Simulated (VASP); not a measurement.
A run of VASP 6.6.1 is set up as follows.

Contents of INCAR:

```
  ALGO = Normal
  EDIFF = 1E-6
  ENCUT = 520
  GGA = PS
  ISIF = 2
  ISMEAR = -1
  ISPIN = 2
  LASPH = True
  LCHARG = True
  LELF = True
  LMAXMIX = 4
  LORBIT = 11
  LREAL = False
  LVHAR = True
  LWAVE = False
  MAGMOM = 4 -4 0 0 0 0 0 0
  NBANDS = 52
  NELM = 150
  PREC = Accurate
  SIGMA = 0.05
```

KPOINTS

```
k-points
0
Gamma
  3 6 6
```

POSCAR

```
FePt3
1.0
    7.7280000000      0.0000000000      0.0000000000
    0.0000000000      3.8640000000      0.0000000000
    0.0000000000      0.0000000000      3.8640000000
Fe Pt
2 6
Direct
    0.0000000000      0.0000000000      0.0000000000
    0.5000000000      0.0000000000      0.0000000000
    0.0000000000      0.5000000000      0.5000000000
    0.5000000000      0.5000000000      0.5000000000
    0.2500000000      0.0000000000      0.5000000000
    0.7500000000      0.0000000000      0.5000000000
    0.2500000000      0.5000000000      0.0000000000
    0.7500000000      0.5000000000      0.0000000000
```

Potentials or basis: VASP PAW PBE potentials, release 64 (Fe, Pt).

Command:

```sh
$ cat potpaw_PBE.64/Fe/POTCAR potpaw_PBE.64/Pt/POTCAR > POTCAR
$ mpirun -np 1 vasp_std > vasp.out
```

Q: Predict the pressure.

A: -2.2 GPa.

Q: Predict the net moment.

A: 0.00 μB per cell.

Q: Estimate the site moments.

A: Fe +3.24, -3.24; Pt +0.14, -0.14, +0.00 μB.

Stress tensor (GPa, compression positive):
```
-3.42  0.00  0.00
 0.00 -1.57  0.00
 0.00  0.00 -1.57
```

Caveat: the PAW data sets were made with another functional, which shifts forces and pressure a little. The run has no spin-orbit coupling, so splittings on Pt are missing.

Time and hardware: the PBEsol single point behind this (8 atoms in its input) took 5.7 min on one MPI rank of AMD EPYC 7R13 (Zen 3). The host was shared with other jobs, which can slow a run.
